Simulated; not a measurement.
Theory: DFT PBE, scalar-relativistic, plane waves, PAW. Settings: cutoff 420 eV, Γ-centred meshes spaced at most about 0.3 Å⁻¹, and about 0.25 Å⁻¹ or finer for metals (2π included), Gaussian smearing. No spin polarisation.

All energies are static (0 K, no zero-point motion).

Question: Which of these relaxed structures of Mo2C is the lowest in energy?
1.

```
Mo C
1.0
    -1.37440    1.37440    4.80663
     1.37440   -1.37440    4.80663
     1.37440    1.37440   -4.80663
Mo C
2 1
Direct
  0.63150 0.63150 0.00000
  0.36850 0.36850 0.00000
  0.00000 0.00000 0.00000
```

2.

```
Mo C
1.0
     4.74574    0.00000    0.00000
     0.00000    6.05859    0.00000
     0.00000    0.00000    5.22159
Mo C
8 4
Direct
  0.24624 0.87764 0.07969
  0.74624 0.62236 0.92031
  0.25376 0.62236 0.57969
  0.75376 0.87764 0.42031
  0.24624 0.12236 0.57969
  0.74624 0.37764 0.42031
  0.25376 0.37764 0.07969
  0.75376 0.12236 0.92031
  0.50000 0.87691 0.75000
  0.00000 0.62309 0.25000
  0.50000 0.12309 0.25000
  0.00000 0.37691 0.75000
```

Answer: 2. The other, cell 1, lies 0.56 eV/atom higher. Forms: cell 2 Pbcn; cell 1 I4/mmm. Counting C atoms around Mo (those within 1.25 times the shortest such distance or 1.15 times the sum of covalent radii): cell 2 has Mo 3; cell 1 has Mo 4. Origin: cell 1, invented, then shaken at random and relaxed again; cell 2, reached from a Materials Project cell.

Cells relaxed within their symmetry can be saddle points. Some structure types and database cells were kept out of the candidates from the start, so a known form may be missing.
